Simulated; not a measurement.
# W (Fm-3m): notebook

The runs below take W through single point, relaxation of cell and atoms, with B3LYP, HSE06, HSE03.

All numbers are computed with an electronic-structure code; they aren't measurements. Logs are shortened: lines on timing, memory, paths and dates and some standing lists are left out, and cuts for length are marked.

## 1. The crystal as given

It takes space group Fm-3m (No. 225, cubic). Conventional cell: a = 4.060 Å, b = 4.060 Å, c = 4.060 Å, α = 90.00°, β = 90.00°, γ = 90.00°. W (site symmetry m-3m) has 12 W at 2.87 Å as nearest neighbours.

This isn't the form of W at room conditions, which is bcc.

## 2. Single point, B3LYP

input

```
crystal:
  lattice:
    - [0.0, 2.03, 2.03]
    - [2.03, 0.0, 2.03]
    - [2.03, 2.03, 0.0]
  atoms:
    - { symbol: W, position: [0.0, 0.0, 0.0] }
hamiltonian:
  xc: b3lyp
  pseudopotentials: { kind: paw }
kpoints:
  mp_grid: { grid: [6, 6, 6] }
scf:
  occupations: { method: fermi_dirac, width: 0.05 }
output:
  forces: true
  stress: true
  eigenvalues: true
```

Potentials or basis: built-in PAW.

The log of the run:

```text
Warning: output.stress: scf.convergence.dr2_threshold = 1e-7 eV (the SCF's general default) is looser than the 1e-10 eV advised for a printed stress (1e-10 eV for each atom of the cell: 1). What an SCF threshold leaves in a stress goes as its square root, and in the free energy as the threshold itself, and one threshold admits the most on a small cell: of the crystals measured, under no hybrid functional and no lock of the moments, on runs that ended without the residual-converged pass, on stresses that held no estimate of that error, the worst erred by over 100 MPa in a component at 1e-7 eV an atom and by under 5 at 1e-10. Set scf.convergence.dr2_threshold to 1e-10 eV or tighter. The threshold is an SCF's pass mark: one that does not reach it within its budget of iterations ends unconverged, or closes short of it on a stop that the run arms, and scf.convergence.dr2_threshold's page says what that costs each kind of run
Warning: output.stress: scf.exx.energy_threshold = 1e-6 eV is looser than the 1e-8 eV advised for a stress under a hybrid functional (1e-8 eV for each atom of the cell: 1). Every SCF of the exchange loop can meet its threshold on dr2 while the loop round them stops early: no threshold on dr2 bounds what that leaves in the stress. Set scf.exx.energy_threshold to 1e-8 eV or tighter. The threshold is the loop's pass mark: a loop that does not reach it within its budget of cycles ends unconverged, and scf.exx.energy_threshold's page has the law
GPUs: using 1 of 1 available (devices: 1).
Engine: dft, x86_64-unknown-linux-gnu
Pseudopotentials: kind: paw
Pseudopotential: W, paw, valence charge 14, recommended cutoff 420 eV (normal), W.paw
Functional definition: B3LYP
  parameter a0 = 0.2
  parameter ax = 0.72
  parameter ac = 0.81
  exchange = (1 - a0 - ax)*slater_x + ax*b88_x + a0*exact_x
  correlation = (1 - ac)*vwn_rpa_c + ac*lyp_c
device memory: the entry about to start is reckoned to put 0.4 GiB on a device that reports 33.3 GiB free (of which the cap on the GPU budget leaves the run 18.0 GiB)
GPU FFT provider: cuFFT
GPU libraries: cuBLAS 13.8.2, cuFFT 12.4.0, cuSOLVER 12.3.4
Crystal: 1 atoms, lattice volume = 16.731 Å³
Basis set: ecut = 420 eV, 331 PW (Γ), exchange–correlation on 40×40×40 points (8 copies of the dense FFT grid, shifted against one another)
Bands: 11, of which v1, the nominal top of the filled ones, is band 7 counted from 1 (6 counted from 0)
Symmetry: 48 space group operations
Space group: Fm-3m (ITA 225), of the structure as read, at distance tolerance 2.6e-5 Å
k-points: 16 of 216
Non-local potential: W, projectors of the file, l = 0: 3, l = 1: 2, l = 2: 2, l = 3: 1
PAW form: soft (Blöchl's): semilocal exchange-correlation on the pseudo side does not see the compensation charge
PAW frozen core: W, regenerated for the run's functional, and the local potential with it (the file was generated under x = pbe(κ = 0.804, μ = 0.2195149727645171), c = pbe(β = 0.06672455060314922))
PAW one-centre angular grid: W, 590 points (default); XC on 64 Gauss nodes
Initial density: superposition of atomic densities (neutral atoms: chi_scale 0, normalization atom), corrected by the library's trained network
Initial wavefunctions: pseudopotential atomic-orbital guess
GPU buffer pool allocated for 8000 grid points (all kernels)
GPU transforms: local potential and band sums: pruned to the plane-wave sphere, on 18×20×20
Functional: x = 0.1 slater + 0.9 b88, c = 0.19 vwn_rpa + 0.81 lyp, warm-up for x = 0.08 slater + 0.72 b88 + 0.2 exact, c = 0.19 vwn_rpa + 0.81 lyp
SCF iter   1: F=—  HF=-10397.838090 eV  |F-HF|=—  |Δ(HF+E_count)|=         —  Δρ=1.20e-2  dr2=1.99e-2  ethr=1.77e-3  ⟨swp⟩=6.8  Hψ=672  notcnv=0
preconditioner: auto → none  [metal: Δε(μ)=0.047 eV  Ē_g=8.263 eV  σ=0.050 eV  W_gap=0.22  n_scr=0 (ndim 8)  ℏωp=22.2 eV  f_vac=0.000  D(μ)=2.38/eV (n_scr^D=26)]
iter 2 solved again at ethr=1.30e-5 eV; its pass at ethr=1.42e-4 eV (dr2=1.81e-3 eV) is discarded
SCF iter   2: F=—  HF=-10397.833217 eV  |F-HF|=—  |Δ(HF+E_count)|=   4.87e-3  Δρ=4.80e-3  dr2=1.85e-3  ethr=1.30e-5  ⟨swp⟩=2.0  Hψ=713  notcnv=0
SCF iter   3: F=—  HF=-10397.833126 eV  |F-HF|=—  |Δ(HF+E_count)|=   9.16e-5  Δρ=1.20e-3  dr2=1.02e-4  ethr=1.30e-5  ⟨swp⟩=2.0  Hψ=293  notcnv=0
SCF iter   4: F=—  HF=-10397.833146 eV  |F-HF|=—  |Δ(HF+E_count)|=   2.07e-5  Δρ=1.11e-4  dr2=4.31e-7  ethr=7.27e-7  ⟨swp⟩=2.5  Hψ=301  notcnv=0
SCF iter   5: F=—  HF=-10397.833147 eV  |F-HF|=—  |Δ(HF+E_count)|=   3.62e-7  Δρ=1.64e-5  dr2=1.80e-8  ethr=3.08e-9  ⟨swp⟩=3.0  Hψ=385  notcnv=0
SCF iter   6: F=-10397.833147 eV  HF=-10397.833147 eV  |F-HF|=2.09e-10  |Δ(HF+E_count)|=   3.90e-9  Δρ=3.02e-6  dr2=5.17e-10  ethr=1.28e-10  ⟨swp⟩=2.8  Hψ=310  notcnv=0
SCF 1 converged in 6 iterations: F = -10397.833147 eV  dr2 = 5.17e-10
device memory: the entry about to start is reckoned to put 1.0 GiB on a device that reports 33.3 GiB free (of which the cap on the GPU budget leaves the run 18.0 GiB)
GPU FFT provider: cuFFT
GPU libraries: cuBLAS 13.8.2, cuFFT 12.4.0, cuSOLVER 12.3.4
Initial density: handed on by an earlier stage of this run
Initial wavefunctions: those handed on with the density
[... 48 lines left out ...]
Frozen-core exchange: fock
SCF iter   1: F=—  HF=-10396.506493 eV  |F-HF|=—  |Δ(HF+E_count)|=         —  Δρ=2.04e-3  dr2=6.02e-4  ethr=1.46e-3  ⟨swp⟩=2.0  Hψ=352  notcnv=0
preconditioner: auto → none  [insulator: Δε(μ)=0.369 eV  Ē_g=9.755 eV  σ=0.050 eV  W_gap=0.91  n_scr=0 (ndim 8)  ℏωp=22.2 eV  f_vac=0.000  D(μ)=0.36/eV (n_scr^D=0)]
SCF iter   2: F=-10396.506339 eV  HF=-10396.506340 eV  |F-HF|=7.71e-7  |Δ(HF+E_count)|=   1.53e-4  Δρ=1.22e-4  dr2=1.62e-4  ethr=3.09e-6  ⟨swp⟩=2.9  Hψ=320  notcnv=0
SCF 5 stopped early in 2 iterations: F = -10396.506339 eV  dr2 = 1.62e-4
hybrid outer 4: dexx = +2.728e-3 eV, tail = inf eV, Δε = 1.87e-1 eV (about 3.71e1 eV left of the loop's levels)
GPU FFT provider: cuFFT
GPU libraries: cuBLAS 13.8.2, cuFFT 12.4.0, cuSOLVER 12.3.4
GPU buffer pool allocated for 8000 grid points (all kernels)
GPU transforms: local potential and band sums: pruned to the plane-wave sphere, on 18×20×20
Exchange kernel: α = 0.2000, full range, Wigner–Seitz truncation, v(0) = 8163.8192 eV·Å³, q-mesh 6×6×6, nearest image of the exchange supercell L = 17.23 Å, pair-density grid 12×12×12, without the augmentation charges, whose exchange is taken in its separable form by FFT convolution over the k-point mesh (sized by the pseudopotential files, 16×16×16 at the most), smooth part of the exact exchange by density-matrix convolution in up to 869.3 MiB of GPU memory as planned if the GPU has room (build and FFT work areas not counted)
Frozen-core exchange: fock
SCF iter   1: F=—  HF=-10396.509097 eV  |F-HF|=—  |Δ(HF+E_count)|=         —  Δρ=2.38e-4  dr2=6.78e-6  ethr=1.16e-5  ⟨swp⟩=2.0  Hψ=352  notcnv=0
preconditioner: auto → none  [insulator: Δε(μ)=0.446 eV  Ē_g=9.760 eV  σ=0.050 eV  W_gap=0.91  n_scr=0 (ndim 8)  ℏωp=22.2 eV  f_vac=0.000  D(μ)=0.34/eV (n_scr^D=0)]
SCF iter   2: F=—  HF=-10396.509095 eV  |F-HF|=—  |Δ(HF+E_count)|=   1.35e-6  Δρ=3.06e-5  dr2=1.91e-6  ethr=3.46e-8  ⟨swp⟩=3.0  Hψ=322  notcnv=0
SCF iter   3: F=—  HF=-10396.509138 eV  |F-HF|=—  |Δ(HF+E_count)|=   4.33e-5  Δρ=2.21e-5  dr2=9.41e-8  ethr=4.39e-10  ⟨swp⟩=3.8  Hψ=529  notcnv=0
SCF iter   4: F=—  HF=-10396.509138 eV  |F-HF|=—  |Δ(HF+E_count)|=   3.55e-8  Δρ=6.06e-6  dr2=1.68e-8  ethr=4.39e-10  ⟨swp⟩=3.0  Hψ=374  notcnv=0
SCF iter   5: F=-10396.509139 eV  HF=-10396.509139 eV  |F-HF|=6.24e-10  |Δ(HF+E_count)|=   1.23e-7  Δρ=2.89e-6  dr2=1.35e-9  ethr=1.45e-11  ⟨swp⟩=3.8  Hψ=423  notcnv=0
SCF 6 converged in 5 iterations: F = -10396.509139 eV  dr2 = 1.35e-9
  Residual-converged pass: ⟨swp⟩=2.0  Hψ=259  notcnv=0  max |occ|·‖R‖ = 2.3e-6 eV (tolerance 2.4e-6 eV)  dr2=1.35e-9  dr2_onsite=3.88e-11  max |Δocc| = 1.7e-14
hybrid outer 5: dexx = +7.288e-6 eV, tail = 5.64e-7 eV, Δε = 8.64e-2 eV (about 8.43e-3 eV left of the loop's levels)
GPU FFT provider: cuFFT
GPU libraries: cuBLAS 13.8.2, cuFFT 12.4.0, cuSOLVER 12.3.4
GPU buffer pool allocated for 8000 grid points (all kernels)
GPU transforms: local potential and band sums: pruned to the plane-wave sphere, on 18×20×20
Exchange kernel: α = 0.2000, full range, Wigner–Seitz truncation, v(0) = 8163.8192 eV·Å³, q-mesh 6×6×6, nearest image of the exchange supercell L = 17.23 Å, pair-density grid 12×12×12, without the augmentation charges, whose exchange is taken in its separable form by FFT convolution over the k-point mesh (sized by the pseudopotential files, 16×16×16 at the most), smooth part of the exact exchange by density-matrix convolution in up to 869.3 MiB of GPU memory as planned if the GPU has room (build and FFT work areas not counted)
Frozen-core exchange: fock
SCF iter   1: F=—  HF=-10396.509139 eV  |F-HF|=—  |Δ(HF+E_count)|=         —  Δρ=3.79e-6  dr2=1.54e-9  ethr=9.52e-10  ⟨swp⟩=3.1  Hψ=386  notcnv=0
preconditioner: auto → none  [insulator: Δε(μ)=0.450 eV  Ē_g=9.760 eV  σ=0.050 eV  W_gap=0.92  n_scr=0 (ndim 8)  ℏωp=22.2 eV  f_vac=0.000  D(μ)=0.34/eV (n_scr^D=0)]
SCF iter   2: F=-10396.509138 eV  HF=-10396.509138 eV  |F-HF|=1.82e-12  |Δ(HF+E_count)|=  6.15e-10  Δρ=7.26e-7  dr2=2.81e-11  ethr=1.10e-11  ⟨swp⟩=3.0  Hψ=375  notcnv=0
SCF 7 converged in 2 iterations: F = -10396.509138 eV  dr2 = 2.81e-11
  Residual-converged pass: ⟨swp⟩=2.0  Hψ=246  notcnv=0  max |occ|·‖R‖ = 2.4e-6 eV (tolerance 2.4e-6 eV)  dr2=2.84e-11  dr2_onsite=2.11e-12  max |Δocc| = 2.6e-15
hybrid outer 6: dexx = +8.864e-11 eV, tail = 8.83e-11 eV, Δε = 5.30e-5 eV (about 1.50e-5 eV left of the loop's levels), ΔF = 1.82e-27 eV/Å (tail 5.15e-28)
hybrid SCF converged: 6 outer / 23 inner (+6 warm-up), last move |dexx| = 8.86e-11 eV, tail = 8.83e-11 eV
Stability not checked: this state was not tested for a lower state beside it, because the functional holds exact exchange (a hybrid, or Hartree-Fock), whose exchange loop this test does not read (fock_operator; see scf.lower_state_search)
Free energy (F): -10396.509138 eV
Frozen-core exchange: fock
Harris-Foulkes:  -10396.509138 eV  (|F-HF|=1.82e-12)
Internal energy: -10396.505897 eV  (E = F + TS)
E sigma→0 (E₀):  -10396.507518 eV
Entropy (-TS):   -0.003241 eV (-3.241 meV/atom)
Fermi energy:    21.056369 eV
--- Per-component energies (eV) ---
  E_band       = -121.496404
  E_kinetic    = 447.918741
  E_local      = -635.237353  (includes V_loc(G=0)·N_el)
  E_nonlocal   = 1.688089
  E_hartree    = 225.094618
  E_xc         = -216.133129
  E_vxc        = -191.803087  (∫ρ·V_xc dr)
  E_exx        = -36.733880  (= α·E_x^exact, valence–valence)
  E_paw        = -8587.309115  (= ΣΔE_a)
  E_vpaw       = -120.784150  (= ΣTr[D̂ρ^β])
  E_aug_tail   = -0.000049  (compensation charges beyond the density's cutoff)
  E_ewald      = -1593.595583
  E_core_change = -2.198237  (= ΣΔE_core)
  E_smearing   = -0.003241  (= −TS)
  E_closure    = 0.000000  (closes the sum)
  Σ components = -10396.509138   (vs F -10396.509138, Δ=0.00e0)
--- Forces (eV/Å), atoms counted from 1 ---
  atom   1  W      0.00000000     0.00000000    -0.00000000
  max |Σ_I F_I| component: 1.82e-27 eV/Å
--- Stress (GPa, compression-positive) ---
        0.192815      -0.000000       0.000000
       -0.000000       0.192815      -0.000000
        0.000000       0.000000       0.192815
  P = ⅓ Tr σ = 0.1928 GPa (1.928 kbar)
--- Band table (eV; the first three rows and the last of 16) ---
  k-point 0: bands = ["-56.2292", "-18.7261", "-18.7261", "-18.7261", "10.9542", "20.0515", "20.0515", "20.0515", "24.3021", "24.3021", "34.7831"]
  k-point 1: bands = ["-56.2009", "-19.0503", "-18.7673", "-18.7673", "12.1685", "19.2653", "20.6109", "20.6109", "23.9674", "23.9674", "36.4367"]
  k-point 2: bands = ["-56.1438", "-19.6624", "-18.8461", "-18.8461", "14.1935", "19.3923", "20.4266", "20.4266", "25.2295", "25.2295", "33.8120"]
  k-point 15: bands = ["-56.0778", "-19.6978", "-19.3389", "-19.1742", "16.0973", "16.8528", "20.2550", "24.0043", "27.3789", "30.9709", "32.1789"]
```

Wall time 28 s (1 × NVIDIA H100 80GB HBM3 with 2 threads of AMD EPYC 7R13 (Zen 3), shared host); peak memory 1.3 GiB.

Results:

| Item | Value |
| --- | --- |
| Free energy | -10396.5091 eV |
| Pressure | 0.2 GPa |
| Band gap on the k mesh | none (metal or under the smearing width) |

Caveat: the k mesh is coarse (spacing up to 0.45 Å⁻¹), so the values aren't converged, least of all with exact exchange; the PAW data sets come from PBE, with cores solved anew for the run's functional, which leaves a small shift of forces and pressure; the thresholds are loose for stress.

## 3. Relaxation of cell and atoms, B3LYP

Changes to input since step 2:

```diff
@@ -18 +18,9 @@
   eigenvalues: true
+  write_density: true
+  write_potential: true
+  elf: true
+  volumetric_format: npy
+relax:
+  f_tol: 0.01
+  max_steps: 40
+  cell: { stress_tol: 0.05 }
```

Potentials or basis: built-in PAW.

The log of the run:

```text
GPUs: using 1 of 1 available (devices: 1).
[... 9 set-up lines as earlier in the session ...]
device memory: the entry about to start is reckoned to put 0.4 GiB on a device that reports 33.1 GiB free (of which the cap on the GPU budget leaves the run 18.0 GiB)
GPU FFT provider: cuFFT
GPU libraries: cuBLAS 13.8.2, cuFFT 12.4.0, cuSOLVER 12.3.4
Crystal: 1 atoms, lattice volume = 16.731 Å³
Basis set: ecut = 420 eV, 331 PW (Γ), exchange–correlation on 40×40×40 points (8 copies of the dense FFT grid, shifted against one another)
Bands: 11, of which v1, the nominal top of the filled ones, is band 7 counted from 1 (6 counted from 0)
[... 2 set-up lines as earlier in the session ...]
k-points: 16 of 216
[... 6 set-up lines as earlier in the session ...]
GPU buffer pool allocated for 8000 grid points (all kernels)
GPU transforms: local potential and band sums: pruned to the plane-wave sphere, on 18×20×20
[... 220 lines left out ...]
E sigma→0 (E₀):  -10396.507521 eV
Entropy (-TS):   -0.003241 eV (-3.241 meV/atom)
Fermi energy:    21.039571 eV
--- Per-component energies (eV) ---
  E_band       = -121.713026
  E_kinetic    = 447.886452
  E_local      = -635.686412  (includes V_loc(G=0)·N_el)
  E_nonlocal   = 1.685917
  E_hartree    = 225.218483
  E_xc         = -216.124327
  E_vxc        = -191.791555  (∫ρ·V_xc dr)
  E_exx        = -36.731466  (= α·E_x^exact, valence–valence)
  E_paw        = -8587.306457  (= ΣΔE_a)
  E_vpaw       = -120.781412  (= ΣTr[D̂ρ^β])
  E_aug_tail   = -0.000049  (compensation charges beyond the density's cutoff)
  E_ewald      = -1593.249804
  E_core_change = -2.198237  (= ΣΔE_core)
  E_smearing   = -0.003241  (= −TS)
  E_closure    = 0.000000  (closes the sum)
  Σ components = -10396.509141   (vs F -10396.509141, Δ=0.00e0)
--- Forces (eV/Å), atoms counted from 1 ---
  atom   1  W     -0.00000000     0.00000000     0.00000000
  max |Σ_I F_I| component: 2.58e-26 eV/Å
--- Stress (GPa, compression-positive) ---
       -0.000753      -0.000000      -0.000000
       -0.000000      -0.000753      -0.000000
       -0.000000      -0.000000      -0.000753
  P = ⅓ Tr σ = -0.0008 GPa (-0.008 kbar)
--- Band table (eV; the first three rows and the last of 16) ---
  k-point 0: bands = ["-56.2460", "-18.7437", "-18.7437", "-18.7437", "10.9421", "20.0367", "20.0367", "20.0367", "24.2842", "24.2842", "34.7665"]
  k-point 1: bands = ["-56.2178", "-19.0672", "-18.7849", "-18.7849", "12.1556", "19.2510", "20.5957", "20.5957", "23.9499", "23.9499", "36.4189"]
  k-point 2: bands = ["-56.1608", "-19.6781", "-18.8635", "-18.8635", "14.1806", "19.3767", "20.4117", "20.4117", "25.2108", "25.2108", "33.7927"]
  k-point 15: bands = ["-56.0950", "-19.7134", "-19.3552", "-19.1909", "16.0854", "16.8401", "20.2389", "23.9868", "27.3578", "30.9477", "32.1543"]
--- Relaxed structure (3 steps of the walk, 2 accepted, 1 SCFs on fresh bases) ---
  F+E_penalty+E_count = -10396.50914122 eV   max|allowed force component| = 0.000e0 eV/Å   (the final SCF, on the basis selected at the relaxed cell)
  cell:  # Å, volume = 16.7417 Å³
    - [3.821529024671693e-35, 2.03044056582302, 2.03044056582302]
    - [2.03044056582302, -8.916901057567283e-35, 2.03044056582302]
    - [2.03044056582302, 2.03044056582302, -7.643058049343386e-35]
  atoms:
    - { symbol: W, position: [0.0, 0.0, 0.0] }
```

rho_z.tsv:

```text
# z_ang	rho[e/angstrom^3]
# format = dft-planar-average/11
# lattice	0.000000000	2.030440566	2.030440566
# lattice	2.030440566	-0.000000000	2.030440566
# lattice	2.030440566	2.030440566	-0.000000000
# sites	1
# site	74	0.000000000	0.000000000	0.000000000
0.000000	1.480117e0
0.143574	1.455294e0
0.287148	1.370716e0
0.430721	1.213419e0
0.574295	9.971892e-1
0.717869	7.661068e-1
[... 12 lines left out ...]
2.584329	1.370716e0
2.727903	1.455294e0
```

It took 47 s on 1 × NVIDIA H100 80GB HBM3 with 2 threads of AMD EPYC 7R13 (Zen 3), shared host; peak memory 1.3 GiB.

Results:

```
Free energy                            : -10396.5091 eV
Relaxed volume                         : 16.74 Å³/atom
Relaxed cell                           : a = 2.871 Å, b = 2.871 Å, c = 2.871 Å, α = 60.00°, β = 60.00°, γ = 60.00°
Space group after relaxing (to 0.05 Å) : Fm-3m (No. 225)
Energy gained by relaxing              : 0.0 meV/atom
Ionic steps                            : 3
Pressure after relaxing                : 0.0 GPa
Band gap on the k mesh                 : none (metal or under the smearing width)
```

Final structure:
```
CELL_PARAMETERS angstrom
0.00000 2.03044 2.03044
2.03044 0.00000 2.03044
2.03044 2.03044 0.00000
ATOMIC_POSITIONS crystal
W 0.00000 0.00000 0.00000
```

Caveat: the k mesh is coarse (spacing up to 0.45 Å⁻¹), so the values aren't converged, least of all with exact exchange; the plane-wave basis is chosen anew once the cell has moved, so the energies of steps on either side of that aren't comparable; the PAW data sets come from PBE, with cores solved anew for the run's functional, which leaves a small shift of forces and pressure. Spin-orbit coupling is left out, which matters for the levels of W.

## 4. Relaxation of cell and atoms, HSE06

Changes to input since step 3:

```diff
@@ -8,3 +8,3 @@
 hamiltonian:
-  xc: b3lyp
+  xc: hse06
   pseudopotentials: { kind: paw }
@@ -18,6 +18,2 @@
   eigenvalues: true
-  write_density: true
-  write_potential: true
-  elf: true
-  volumetric_format: npy
 relax:
```

It took 44 s on 1 × NVIDIA H100 80GB HBM3 with 2 threads of AMD EPYC 7R13 (Zen 3), shared host; peak memory 1.3 GiB.

It converged, with:

```yaml
Free_energy: -10385.0432 eV
Relaxed_volume: 16.24 Å³/atom
Relaxed_cell: a = 2.842 Å, b = 2.842 Å, c = 2.842 Å, α = 60.00°, β = 60.00°, γ = 60.00°
Space_group_after_relaxing_to_0.05_Å: Fm-3m (No. 225)
Energy_gained_by_relaxing: 14.4 meV/atom
Ionic_steps: 4
Pressure_after_relaxing: 0.0 GPa
Band_gap_on_the_k_mesh: none (metal or under the smearing width)
```

The path:
```csv
step,energy change (eV),largest force (eV/Å),volume (Å³)
1,0.0000,0.0000,16.73
2,-0.0146,0.0000,16.25
3,-0.0146,0.0000,16.24
4,-0.0144,0.0000,16.24
```

Final structure:
```yaml
crystal:
  lattice:
    - [0.00000, 2.00977, 2.00977]
    - [2.00977, 0.00000, 2.00977]
    - [2.00977, 2.00977, 0.00000]
  atoms:
    - { symbol: W, position: [0.00000, 0.00000, 0.00000] }
```

Levels at points of the mesh, in eV from the Fermi level:
```tsv
k point	band 3	band 4	band 5	band 6	band 7	band 8	band 9	band 10	band 11
(0.00, 0.00, 0.00)	-39.90	-39.90	-10.44	-0.83	-0.83	-0.83	3.17	3.17	13.35
(0.00, 0.00, -0.50)	-40.07	-40.07	-6.71	-0.91	-0.91	0.20	5.74	5.74	11.35
(0.00, -0.50, -0.50)	-40.38	-40.38	-6.45	-5.57	2.93	5.89	6.43	6.43	12.55
```

Caveat: the k mesh is coarse (spacing up to 0.45 Å⁻¹), so the values aren't converged, least of all with exact exchange; the plane-wave basis is chosen anew once the cell has moved, so the energies of steps on either side of that aren't comparable; the PAW data sets come from PBE, with cores solved anew for the run's functional, which leaves a small shift of forces and pressure. Spin-orbit coupling is left out, which matters for the levels of W.

[end of part 1 of 2]
